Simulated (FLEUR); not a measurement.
# NbRh: band structure with SCAN

The system is NbRh.

```
Rh Nb
1.0
     2.84200    0.00000    0.00000
     0.00000    2.84200    0.00000
     0.00000    0.00000    3.80900
Rh Nb
1 1
Direct
  0.50000 0.50000 0.50000
  0.00000 0.00000 0.00000
```

| Quantity | Value |
| --- | --- |
| Program | FLEUR MaX-R8.1 (later development tree) |
| Task | band structure |
| Functional | SCAN |
| Potentials or basis | all-electron |
| Basis | FLAPW |
| Kmax | 4.1 1/bohr |
| k mesh | 9 × 9 × 7 |
| Occupations | fermi-dirac, width 0.05 eV |
| Spin | no spin polarisation |
| Gmax | 12.7 1/bohr |
| Muffin-tin radii | Rh 2.42, Nb 2.42 bohr |
| lmax | Rh 10, Nb 10 |
| lnonsphr | Rh 10, Nb 10 |
| Local orbitals a species | Rh 5, Nb 5 |
| Max iterations | 80 |
| Mixing factor | 0.05 |
| Mixer | Anderson |
| Mixer history | 30 |
| Density convergence | 0.0001 me/bohr^3 |

The band gap along the path is none (metal or under the smearing width) and the valence electrons inside the program's atomic spheres are Rh 15.72; Nb 10.73 (radii Rh 2.42, Nb 2.42 bohr).

Levels at the corners of the path, in eV from the Fermi level:
| point | band 11 | band 12 | band 13 | band 14 | band 15 | band 16 | band 17 | band 18 | band 19 | band 20 |
| --- | --- | --- | --- | --- | --- | --- | --- | --- | --- | --- |
| Γ | -5.28 | -2.36 | -2.36 | -0.93 | -0.77 | 1.44 | 4.45 | 4.46 | 4.46 | 4.81 |
| X | -3.35 | -3.20 | -1.97 | -1.67 | -1.40 | -1.39 | 1.53 | 2.75 | 3.09 | 7.54 |
| M | -5.20 | -5.20 | 0.74 | 1.64 | 3.27 | 3.27 | 3.95 | 3.95 | 4.18 | 6.28 |
| Γ | -5.28 | -2.36 | -2.36 | -0.93 | -0.77 | 1.44 | 4.45 | 4.46 | 4.46 | 4.81 |
| Z | -4.26 | -2.62 | -1.65 | -1.63 | -1.63 | -0.61 | 1.60 | 2.14 | 2.14 | 4.45 |
| R | -2.69 | -2.48 | -2.47 | -0.31 | 0.89 | 1.22 | 1.42 | 3.54 | 4.43 | 4.61 |
| A | -3.42 | -3.42 | -2.05 | -2.05 | -1.33 | 0.74 | 3.15 | 6.30 | 9.02 | 10.83 |
| Z | -4.26 | -2.62 | -1.65 | -1.63 | -1.63 | -0.61 | 1.60 | 2.14 | 2.14 | 4.45 |
| X | -3.35 | -3.20 | -1.97 | -1.67 | -1.40 | -1.39 | 1.53 | 2.75 | 3.09 | 7.54 |
| R | -2.69 | -2.48 | -2.47 | -0.31 | 0.89 | 1.22 | 1.42 | 3.54 | 4.43 | 4.61 |
| M | -5.20 | -5.20 | 0.74 | 1.64 | 3.27 | 3.27 | 3.95 | 3.95 | 4.18 | 6.28 |
| A | -3.42 | -3.42 | -2.05 | -2.05 | -1.33 | 0.74 | 3.15 | 6.30 | 9.02 | 10.83 |

Core levels (eV from the Fermi level):
```
atom                                                                                                                             levels
1 Rh  1s1/2 -23023.9, 2s1/2 -3333.9, 2p1/2 -3085.9, 2p3/2 -2941.3, 3s1/2 -592.6, 3p1/2 -495.6, 3p3/2 -470.7, 3d3/2 -299.3, 3d5/2 -294.4
2 Nb  1s1/2 -18797.8, 2s1/2 -2626.1, 2p1/2 -2409.3, 2p3/2 -2313.5, 3s1/2 -435.5, 3p1/2 -353.9, 3p3/2 -338.4, 3d3/2 -194.5, 3d5/2 -191.7
```

Run time: 60 s on 1 thread of Arm Neoverse V2, with other jobs on the host, peak memory 0.1 GiB.

Caveat: the meta-GGA is that of a development version, with a GGA for the radial functions and cores and without core tails.
